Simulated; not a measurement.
The following input was run with an electronic-structure code.

```yaml
crystal:
  lattice:
    - [0.0, 2.88243326, 2.88243326]
    - [2.88243326, 0.0, 2.88243326]
    - [2.88243326, 2.88243326, 0.0]
  atoms:
    - { symbol: Mn, position: [0.25, 0.25, 0.25], spin: -4.0 }
    - { symbol: Mn, position: [0.75, 0.75, 0.75], spin: -4.0 }
    - { symbol: Mn, position: [0.5, 0.5, 0.5], spin: 4.0 }
    - { symbol: Ge, position: [0.0, 0.0, 0.0] }
basis:
  ecutwfc: 420
kpoints:
  mp_grid: { grid: [6, 6, 6] }
hamiltonian:
  xc: pbe
scf:
  occupations: { method: gaussian, width: 0.1 }
  lower_state_search: "off"
output:
  forces: true
  stress: true
  eigenvalues: true
  populations: true
magnetization:
  spin_polarized: true
```

Run as
```bash
dft run input.yaml --threads 1 --pin off --max-ram 2560MiB --backend cpu --events-out ev --progress --plain --runs-dir out
```

Level of theory: DFT PBE, scalar-relativistic, plane waves, PAW.

Abridged output (final results; tables in files aren't shown):

```
SCF 1 converged in 15 iterations: F = -15991.928945 eV  dr2 = 5.89e-9
SCF converged after 15 iterations
Magnetization: 1.0250 μB (30.0125 up, 28.9875 down)
Absolute magnetization: 4.7233 μB (∫|ρ↑−ρ↓|, with the PAW one-centre terms)
Spin contamination: 1.4750 ħ² per cell (⟨S²⟩ above its minimum at these occupations)
Per-site moments (μB) at R_I (Å): [(-0.87204770, 1.02970742), (-0.87204770, 1.02970742), (2.66587870, 1.02970742), (0.04286701, 1.02970742)]
Free energy (F): -15991.928945 eV
Harris-Foulkes:  -15991.928945 eV  (|F-HF|=5.26e-9)
Internal energy: -15991.914954 eV  (E = F + TS)
E sigma→0 (E₀):  -15991.921950 eV
Entropy (-TS):   -0.013991 eV (-3.498 meV/atom)
Fermi energy:    18.420187 eV
--- Per-component energies (eV) ---
  E_band       = -569.418690
  E_kinetic    = 1038.343241
  E_local      = -6800.845853  (includes V_loc(G=0)·N_el)
  E_nonlocal   = 1142.101101
  E_hartree    = 2885.214114
  E_xc         = -421.505804
  E_vxc        = -507.971853  (∫ρ·V_xc dr)
  E_paw        = -5921.039821  (= ΣΔE_a)
  E_vpaw       = -1211.471763  (= ΣTr[D̂ρ^β])
  E_aug_tail   = 0.000336  (compensation charges beyond the density's cutoff)
  E_ewald      = -7914.182268
  E_smearing   = -0.013991  (= −TS)
--- Forces (eV/Å), atoms counted from 1 ---
  atom   1  Mn     0.00000000     0.00000000     0.00000000
  atom   2  Mn     0.00000000     0.00000000     0.00000000
  atom   3  Mn     0.00000000     0.00000000     0.00000000
  atom   4  Ge     0.00000000     0.00000000     0.00000000
--- Stress (GPa, compression-positive) ---
       -1.501162       0.000000       0.000000
        0.000000      -1.501162       0.000000
        0.000000       0.000000      -1.501162
  P = ⅓ Tr σ = -1.5012 GPa (-15.012 kbar)
--- Band table (eV; the first three rows and the last of 32) ---
  k-point 0 ↑: bands = ["-62.1927", "-60.1271", "-60.1049", "-30.9551", "-30.9551", "-30.9551", "-28.9536", "-28.9536", "-28.9536", "-28.8657", "-28.8657", "-28.8657", "-5.9872", "-5.9872", "-5.9872", "-5.9690", "-5.9690", "6.6428", "14.6052", "14.6052", "14.7271", "14.7271", "14.7271", "15.7599", "15.7599", "15.7599", "18.1641", "18.1641", "19.2555", "19.2555", "19.2555", "19.5882", "19.5882", "20.6864", "23.0695", "23.0695", "23.0695", "24.7278", "24.7278", "24.7278", "27.3713", "27.3713", "27.3713"]
  k-point 1 ↑: bands = ["-62.1923", "-60.1259", "-60.1065", "-30.9562", "-30.9562", "-30.9553", "-28.9473", "-28.9473", "-28.9446", "-28.8762", "-28.8710", "-28.8710", "-5.9880", "-5.9868", "-5.9868", "-5.9682", "-5.9682", "6.9861", "14.0905", "14.2105", "14.2105", "15.4037", "15.4037", "15.6539", "15.7511", "15.7511", "18.1082", "18.1082", "18.7742", "18.9449", "18.9449", "19.5175", "19.5175", "21.1858", "22.2698", "22.9369", "22.9369", "24.5998", "24.6949", "24.6949", "27.5361", "27.5361", "28.1799"]
  k-point 2 ↑: bands = ["-62.1916", "-60.1223", "-60.1109", "-30.9584", "-30.9584", "-30.9554", "-28.9310", "-28.9310", "-28.9266", "-28.8972", "-28.8855", "-28.8855", "-5.9897", "-5.9862", "-5.9862", "-5.9667", "-5.9667", "7.8795", "12.6517", "14.0273", "14.0273", "15.6007", "15.6689", "15.6689", "16.3707", "16.3707", "17.9832", "17.9832", "18.2745", "18.4203", "18.4203", "19.1542", "19.1542", "19.9826", "22.1738", "22.7913", "22.7913", "24.2097", "24.2097", "26.1062", "29.0049", "29.0049", "29.0726"]
  k-point 15 ↓: bands = ["-61.0542", "-61.0502", "-59.2305", "-29.9045", "-29.8845", "-29.8715", "-29.8154", "-29.7847", "-29.7803", "-28.0431", "-28.0311", "-28.0254", "-5.9824", "-5.9771", "-5.9745", "-5.9523", "-5.9475", "9.0241", "12.6359", "13.7822", "14.5182", "15.3979", "16.2358", "16.2679", "16.5832", "16.7504", "17.0191", "17.3347", "17.7563", "19.2265", "19.2921", "19.4410", "19.5414", "19.6090", "19.9740", "20.1136", "23.7703", "25.7302", "27.3089", "28.3475", "30.7288", "31.4908", "32.2116"]
--- Löwdin populations: 4 sites ---
  site symbol q [e]    m [muB]
     0     Mn     14.6986    -0.9517
     1     Mn     14.6986    -0.9517
     2     Mn     14.4814     2.8591
     3     Ge     14.6229     0.0736
  spilling = 0.008450 (of n_electrons = 59.000000)
```

The calculation finished and met its thresholds.

Time: 6 s on 1 thread of Arm Neoverse V2 (shared host), peak memory 0.35 GiB.

The k mesh is coarse.